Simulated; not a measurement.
Input for the program (plane-wave DFT, PAW):

```yaml
crystal:
  lattice:
    - [2.665, -1.43, 0.0]
    - [2.665, 1.43, 0.0]
    - [-1.95766, 0.0, 5.236]
  atoms:
    - { symbol: Na, position: [0.5, 0.5, 0.5] }
    - { symbol: Ni, position: [0.0, 0.0, 0.0], spin: 0.77 }
    - { symbol: O, position: [0.278, 0.278, 0.795], spin: 0.13 }
    - { symbol: O, position: [0.722, 0.722, 0.205], spin: 0.13 }
basis:
  ecutwfc: 420
kpoints:
  mp_grid: { grid: [16, 16, 8] }
hamiltonian:
  xc: pbesol
scf:
  occupations: { method: gaussian, width: 0.1 }
output:
  forces: true
  stress: true
  eigenvalues: true
  populations: true
  write_density: true
  write_potential: true
  elf: true
  volumetric_format: npy
magnetization:
  spin_polarized: true
```

Command:
```bash
dft run input.yaml --threads 1 --pin off --max-ram 2560MiB --backend cpu --events-out ev --progress --plain --runs-dir out
```

Computed with an electronic-structure code, DFT PBEsol, scalar-relativistic, plane waves, PAW.

Part of what the program printed, abridged:

```
Pseudopotentials: kind: paw
Pseudopotential: Na, paw, valence charge 9, recommended cutoff 420 eV (normal)
Pseudopotential: Ni, paw, valence charge 18, recommended cutoff 420 eV (normal)
Pseudopotential: O, paw, valence charge 6, recommended cutoff 420 eV (normal)
Functional definition: PBEsol
Crystal: 4 atoms, lattice volume = 39.908 Å³
Basis set: ecut = 420 eV, 775 PW (Γ), exchange–correlation on 48×48×80 points (8 copies of the dense FFT grid, shifted against one another)
Bands: 25, of which v1, the nominal top of the filled ones, is band 20 counted from 1 (19 counted from 0)
Symmetry: 4 space group operations
Space group: C2/m (ITA 12), of the structure as read, at distance tolerance 3.4e-5 Å
Magnetic group: BNS 12.58 (UNI 65), of the structure as read, at distance tolerance 3.4e-5 Å
k-points: 554 of 2048
Initial density: superposition of atomic densities (chi_scale 0.1, normalization cell, long waves kept (reshape's long-wave potential 0.10 eV rms))
Starting moments: Σ|m| = 1.03 μB on 3 of 4 sites
Initial wavefunctions: pseudopotential atomic-orbital guess
Functional: x = pbesol(κ = 0.804, μ = 0.12345679), c = pbesol(β = 0.046)
SCF iter   1: F=—  HF=-8401.316373 eV  |F-HF|=—  |Δ(HF+E_count)|=         —  Δρ=1.19e-1 (↑8.66e-2 ↓1.19e-1) dr2=1.14e1  dr2_m=2.52e-1  M=0.642 μB ∫|m|=0.645 μB  β_m=0.30  ethr=3.10e-3  ⟨swp⟩=5.4  Hψ=103179  notcnv=0
Mixer restart at iter 1: flushing history
spin=Collinear: Kerker preconditioning applied to the charge; magnetization (m = ρ↑ − ρ↓) channel mixes plain (no charge-response kernel on spin).
SCF iter   2: F=—  HF=-8400.418583 eV  |F-HF|=—  |Δ(HF+E_count)|=   8.98e-1  Δρ=4.60e-2 (↑4.24e-2 ↓4.60e-2) dr2=1.99e0  dr2_m=8.66e-2  M=0.837 μB ∫|m|=0.843 μB  β_m=0.37  ethr=3.10e-3  ⟨swp⟩=3.0  Hψ=66488  notcnv=0  defer=805
SCF iter   3: F=—  HF=-8400.932389 eV  |F-HF|=—  |Δ(HF+E_count)|=   5.14e-1  Δρ=2.54e-2 (↑2.54e-2 ↓2.44e-2) dr2=5.19e-1  dr2_m=6.91e-2  M=0.963 μB ∫|m|=0.974 μB  β_m=0.55  ethr=3.10e-3  ⟨swp⟩=2.3  Hψ=43666  notcnv=0  defer=781
SCF iter   4: F=—  HF=-8401.839190 eV  |F-HF|=—  |Δ(HF+E_count)|=   9.07e-1  Δρ=2.10e-2 (↑1.24e-2 ↓2.10e-2) dr2=3.38e-1  dr2_m=2.08e-2  M=1.000 μB ∫|m|=1.023 μB  β_m=0.69  ethr=1.33e-3  ⟨swp⟩=2.5  Hψ=44177  notcnv=0  defer=773
SCF iter   5: F=—  HF=-8401.967151 eV  |F-HF|=—  |Δ(HF+E_count)|=   1.28e-1  Δρ=8.11e-3 (↑4.25e-3 ↓8.11e-3) dr2=8.08e-2  dr2_m=3.30e-3  M=1.000 μB ∫|m|=1.028 μB  β_m=0.84  ethr=8.67e-4  ⟨swp⟩=2.4  Hψ=48839  notcnv=0  defer=783
SCF iter   6: F=—  HF=-8401.946058 eV  |F-HF|=—  |Δ(HF+E_count)|=   2.11e-2  Δρ=3.92e-3 (↑1.88e-3 ↓3.92e-3) dr2=8.11e-3  dr2_m=1.00e-3  M=1.000 μB ∫|m|=1.030 μB  β_m=0.90  ethr=2.07e-4  ⟨swp⟩=2.1  Hψ=40651  notcnv=0  defer=812
SCF iter   7: F=—  HF=-8401.951382 eV  |F-HF|=—  |Δ(HF+E_count)|=   5.32e-3  Δρ=2.67e-3 (↑1.21e-3 ↓2.67e-3) dr2=4.75e-3  dr2_m=3.23e-4  M=1.000 μB ∫|m|=1.030 μB  β_m=0.95  ethr=2.08e-5  ⟨swp⟩=1.9  Hψ=36822  notcnv=0  defer=800
SCF iter   8: F=—  HF=-8401.951707 eV  |F-HF|=—  |Δ(HF+E_count)|=   3.24e-4  Δρ=7.22e-4 (↑7.22e-4 ↓2.99e-4) dr2=3.41e-4  dr2_m=5.61e-5  M=1.000 μB ∫|m|=1.030 μB  β_m=0.97  ethr=1.22e-5  ⟨swp⟩=2.0  Hψ=39190  notcnv=0  defer=801
SCF iter   9: F=—  HF=-8401.951660 eV  |F-HF|=—  |Δ(HF+E_count)|=   4.69e-5  Δρ=3.50e-4 (↑3.50e-4 ↓1.48e-4) dr2=7.94e-5  dr2_m=1.35e-5  M=1.000 μB ∫|m|=1.030 μB  β_m=0.99  ethr=8.74e-7  ⟨swp⟩=2.4  Hψ=37096  notcnv=0  defer=801
SCF iter  10: F=—  HF=-8401.951659 eV  |F-HF|=—  |Δ(HF+E_count)|=   6.11e-7  Δρ=8.28e-5 (↑6.90e-5 ↓8.28e-5) dr2=7.95e-6  dr2_m=5.13e-7  M=1.000 μB ∫|m|=1.030 μB  β_m=0.99  ethr=2.04e-7  ⟨swp⟩=2.6  Hψ=44823  notcnv=0  defer=801
SCF iter  11: F=—  HF=-8401.951662 eV  |F-HF|=—  |Δ(HF+E_count)|=   2.73e-6  Δρ=6.29e-5 (↑5.47e-5 ↓6.29e-5) dr2=5.36e-6  dr2_m=5.28e-8  M=1.000 μB ∫|m|=1.030 μB  β_m=0.99  ethr=2.04e-8  ⟨swp⟩=2.0  Hψ=44877  notcnv=0  defer=801
SCF iter  12: F=—  HF=-8401.951662 eV  |F-HF|=—  |Δ(HF+E_count)|=   5.23e-8  Δρ=1.67e-5 (↑9.71e-6 ↓1.67e-5) dr2=1.91e-7  dr2_m=9.78e-9  M=1.000 μB ∫|m|=1.030 μB  β_m=0.97  ethr=1.37e-8  ⟨swp⟩=2.0  Hψ=36655  notcnv=0  defer=801
SCF iter  13: F=—  HF=-8401.951662 eV  |F-HF|=—  |Δ(HF+E_count)|=   1.06e-8  Δρ=4.68e-6 (↑4.68e-6 ↓4.56e-6) dr2=1.96e-8  dr2_m=5.02e-11  M=1.000 μB ∫|m|=1.030 μB  β_m=0.82  ethr=4.90e-10  ⟨swp⟩=2.5  Hψ=45768  notcnv=0  defer=801
SCF iter  14: F=-8401.951662 eV  HF=-8401.951662 eV  |F-HF|=2.09e-8  |Δ(HF+E_count)|=   3.02e-9  Δρ=5.12e-6 (↑3.21e-6 ↓5.12e-6) dr2=2.34e-8  dr2_m=6.82e-10  M=1.000 μB ∫|m|=1.030 μB  ethr=5.02e-11  ⟨swp⟩=8.6  Hψ=170461  notcnv=0
SCF 1 converged in 14 iterations: F = -8401.951662 eV  dr2 = 2.34e-8
SCF converged after 14 iterations
Magnetization: 1.0000 μB (20.0000 up, 19.0000 down)
Absolute magnetization: 1.0295 μB (∫|ρ↑−ρ↓|, with the PAW one-centre terms)
Spin contamination: 0.0087 ħ² per cell (⟨S²⟩ above its minimum at these occupations)
Per-site moments (μB) at R_I (Å): [(0.00439742, 0.94501070), (0.71804173, 0.80500665), (0.11475642, 0.80500665), (0.11475642, 0.80500665)]
Free energy (F): -8401.951662 eV
Harris-Foulkes:  -8401.951662 eV  (|F-HF|=2.09e-8)
Internal energy: -8401.947848 eV  (E = F + TS)
E sigma→0 (E₀):  -8401.949755 eV
Entropy (-TS):   -0.003814 eV (-0.953 meV/atom)
Fermi energy:    9.550131 eV
--- Per-component energies (eV) ---
  E_band       = -588.603595
  E_kinetic    = 745.186782
  E_local      = -6195.408043  (includes V_loc(G=0)·N_el)
  E_nonlocal   = 847.931349
  E_hartree    = 2491.240048
  E_xc         = -267.231115
  E_vxc        = -344.239817  (∫ρ·V_xc dr)
  E_paw        = -2148.174304  (= ΣΔE_a)
  E_vpaw       = -624.548955  (= ΣTr[D̂ρ^β])
  E_aug_tail   = 0.005084  (compensation charges beyond the density's cutoff)
  E_ewald      = -3875.820207
  E_core_change = 0.322558  (= ΣΔE_core)
  E_smearing   = -0.003814  (= −TS)
--- Forces (eV/Å), atoms counted from 1 ---
  atom   1  Na     0.00000000     0.00000000     0.00000000
  atom   2  Ni     0.00000000     0.00000000     0.00000000
  atom   3  O      0.31606622     0.00000000     1.19468517
  atom   4  O     -0.31606622     0.00000000    -1.19468517
--- Stress (GPa, compression-positive) ---
       -4.659953       0.000000      -1.993255
        0.000000      -7.334525       0.000000
       -1.993240       0.000000      -8.346969
  P = ⅓ Tr σ = -6.7805 GPa (-67.805 kbar)
--- Band table (eV; the first three rows and the last of 1108) ---
  k-point 0 ↑: bands = ["-94.5903", "-55.1962", "-55.1875", "-54.8866", "-40.7741", "-12.9800", "-12.7802", "-12.7674", "-9.6681", "-8.1473", "3.1293", "4.3340", "4.5421", "7.0601", "7.2990", "7.3894", "7.4973", "7.5953", "8.0040", "9.6345", "10.2907", "13.0777", "16.8591", "19.0297", "24.6786"]
  k-point 1 ↑: bands = ["-94.5903", "-55.1962", "-55.1875", "-54.8866", "-40.7741", "-12.9851", "-12.7802", "-12.7674", "-9.6318", "-8.1859", "3.2089", "4.3371", "4.5463", "7.0245", "7.1422", "7.3896", "7.4870", "7.5753", "8.0475", "9.6457", "10.2995", "13.2757", "16.7731", "18.9791", "24.6384"]
  k-point 2 ↑: bands = ["-94.5903", "-55.1962", "-55.1875", "-54.8866", "-40.7741", "-12.9974", "-12.7802", "-12.7675", "-9.5361", "-8.2873", "3.4232", "4.3444", "4.5575", "6.6503", "7.0846", "7.3900", "7.4621", "7.5412", "8.0999", "9.6712", "10.3203", "13.8005", "16.4850", "18.8795", "24.5536"]
  k-point 553 ↓: bands = ["-93.6549", "-54.4594", "-54.4591", "-53.6352", "-40.7464", "-13.0774", "-12.8322", "-12.8058", "-8.1995", "-8.1544", "3.2914", "4.3294", "4.9284", "5.3885", "6.4391", "6.7368", "7.9289", "8.2700", "8.6102", "10.3593", "10.7641", "18.0729", "18.5666", "19.4955", "20.5888"]
--- Löwdin populations: 4 sites ---
  site symbol q [e]    m [muB]
     0     Na      8.2678     0.0079
     1     Ni     16.8601     0.6938
     2      O      6.8551     0.1499
     3      O      6.8551     0.1499
  spilling = 0.004152 (of n_electrons = 39.000000)
```

Self-consistency was reached.

It took 100 s on 1 thread of Arm Neoverse V2, with other jobs on the host, peak memory 0.96 GiB.

The cell holds one magnetic atom, so it can only be ferromagnetic; an antiferromagnetic order may lie lower.